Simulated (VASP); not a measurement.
ZrSeS:

```
Zr Se S
1.0
     3.75002    0.00000    0.00000
    -1.87501    3.24762    0.00000
     0.00000    0.00000    6.23482
Zr Se S
1 1 1
Direct
  0.00000 0.00000 0.01251
  0.66667 0.33333 0.75338
  0.33333 0.66667 0.23411
```

The cell comes from a database or a generator and needn't be the stable form of this composition.

```yaml
Program: VASP 6.6.1
Task: single point
Functional: r2SCAN
Potentials_or_basis: VASP PAW PBE potentials, release 64 (Zr_sv, Se, S)
Cutoff: 900 eV
k_mesh: 9 × 9 × 5
Occupations: gaussian, width 0.02 eV
Spin: no spin polarisation
```

On this cell: pressure 0.0 GPa; largest force 0.019 eV/Å; band gap on the k mesh 1.03 eV, indirect (least direct gap 1.58 eV).

The same run follows on a disturbed copy (grid = ENCUT=900 k=9x9x5 ISMEAR=0 SIGMA=0.02 PREC=Accurate EDIFF=1e-08 LREAL=False ADDGRID=False LASPH=True; atoms moved at random, drawn with an rms of 0.1 Å):

```
Zr Se S
1.0
     3.75002    0.00000    0.00000
    -1.87501    3.24762    0.00000
     0.00000    0.00000    6.23482
Zr Se S
1 1 1
Direct
  0.01322 0.01088 0.01074
  0.65476 0.31720 0.74662
  0.33348 0.65261 0.23736
```

Q: What does the disturbed cell give?

A: The energy moves by +8.2 meV/atom; pressure -1.3 GPa; largest force 0.366 eV/Å; band gap on the k mesh 0.91 eV, indirect (least direct gap 1.62 eV).

Forces in eV/Å, atoms in the order of the input:
```
Zr  -0.061 -0.246 -0.017
Se   0.159  0.075  0.321
S   -0.099  0.172 -0.303
```

Stress tensor (GPa, compression positive):
```
-1.24  0.20 -0.82
 0.20 -0.85  0.27
-0.82  0.27 -1.74
```

Caveats: the PAW data sets were made with another functional, which shifts forces and pressure a little; an odd mesh through Γ misses points on the zone boundary, where band edges often lie.

Timing: of two timed runs behind this (r2SCAN single point; inputs of 3 atoms), the shorter needed 8.3 min of wall time and the longer 28 min, on one MPI rank of Intel Xeon Platinum 8559C (Emerald Rapids). Launch command: `mpirun -np 1 vasp_std > vasp.out`. The hosts were shared with other jobs.
